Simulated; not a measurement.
# SrSiGe: what symmetry allows forces and stress to be

```
Sr Si Ge
1.0
     4.49265    0.00000   -0.00186
    -2.24633    3.95606    0.00093
    -0.00195    0.00000    4.60065
Sr Si Ge
1 1 1
Direct
  0.66565 0.33130 0.00000
  0.32903 0.65805 0.50000
  0.00532 0.01065 0.50000
```

These are results of DFT PBE, scalar-relativistic, plane waves, PAW, not measurements.

Cutoff 420 eV; k points 10×10×8 on the computed 3-atom cell (Γ-centred); Gaussian smearing, width 0.10 eV; no spin polarisation.

This distorted cell has space group C2, with 2 operations.

Task: Without a calculation: in which directions can each atom feel a force?

Result: A force must be left unchanged by every operation that keeps its atom in place, so it lies in the space that those operations leave fixed. Atoms that the group maps onto each other feel forces of one size.
```csv
atom,site symmetry,operations at the site,equivalent to atom,allowed force (Cartesian)
Sr1,2,2,1,"along (0.00, 1.00, 0.00)"
Si2,2,2,2,"along (0.00, 1.00, 0.00)"
Ge3,2,2,3,"along (0.00, 1.00, 0.00)"
```

That leaves 3 independent force components of 9, tied by 1 condition that the forces sum to zero, so 2 remain. A relaxation in this cell that keeps the symmetry moves the atoms in these directions alone.

Task: And the stress tensor?

Result: It must be invariant under the point group, which leaves 4 independent components: yz, xy vanish.

Task: Do the computed values obey this?

Result: Yes. Forces (eV/Å):
```
Sr1  0.000  0.030  0.000
Si2  0.000  0.181  0.000
Ge3  0.000 -0.211  0.000
```

Stress (GPa, compression positive, xx yy zz yz xz xy): -4.96 -3.39 -2.09 0.00 0.02 0.00. The program imposes the same operations on density, forces and stress, so this confirms the analysis and is no independent test of the calculation.

The PBE single point behind this (3 atoms in its input) took 71 s of wall time on one thread (processor not recorded). The command was `dft run input.yaml --threads 1 --pin off --max-ram 1331MiB --backend cpu --events-out ev --progress --plain --runs-dir out`. The program was a development build.
